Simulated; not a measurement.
MnSe:

```
CELL_PARAMETERS angstrom
0.00000 2.91000 2.91000
2.91000 0.00000 2.91000
2.91000 2.91000 0.00000
ATOMIC_POSITIONS crystal
Se 0.75000 0.75000 0.75000
Mn 0.00000 0.00000 0.00000
```

Program: an electronic-structure code. Alike in all runs: spin collinear, ferromagnetic start; cell as given; k mesh 8 × 8 × 8.

Question: Order these runs on this cell by their pressure, lowest first.
A. level PBEsol+U; potentials or basis built-in PAW; U Mn d U = 8 eV; cutoff (eV) 420; smearing fermi-dirac 0.05 eV; hubbard projectors ortho-atomic (the default); double counting fll (the default)
B. level PBEsol; potentials or basis built-in PAW; cutoff (eV) 420; smearing fermi-dirac 0.05 eV
C. level LDA+U; potentials or basis built-in PAW earlier set; U Mn d U = 8 eV; cutoff (eV) 720; smearing gaussian 0.02 eV; hubbard projectors ortho-atomic (the default); double counting fll
D. level r2SCAN+D3(BJ)+U; potentials or basis built-in PAW; U Mn d U = 4.5 eV; cutoff (eV) 500; smearing gaussian 0.025 eV; hubbard projectors ortho-atomic (the default); double counting amf
E. level LDA; potentials or basis built-in PAW; cutoff (eV) 420; smearing fermi-dirac 0.05 eV

Answer: E (-3.2 GPa), B (-0.3 GPa), D (2.1 GPa), C (4.0 GPa), A (6.2 GPa).

Caveats: a cell with one magnetic atom can't hold antiferromagnetic order, which such compounds often take; the PAW data sets come from PBE, with cores solved anew for the run's functional, which leaves a small shift of forces and pressure; the density of states is complete only up to the lowest level of the last band computed (some runs); the magnetic or orbital state may not be the lowest (some runs).

Not every run made on this cell is shown here.

Time and hardware: 5 timed runs behind this (inputs of 2 atoms) took 4.4 to 49 s of wall time each (median 8 s), on 1 to 2 threads of various Arm Neoverse and Intel Xeon processors. Of these: LDA+U single point, 33 s on one thread. Launch command of the longest: `dft run input.yaml --threads 1 --pin off --max-ram 2560MiB --backend cpu --events-out ev --progress --plain --runs-dir out`. The hosts were shared with other jobs. The program was a development build.
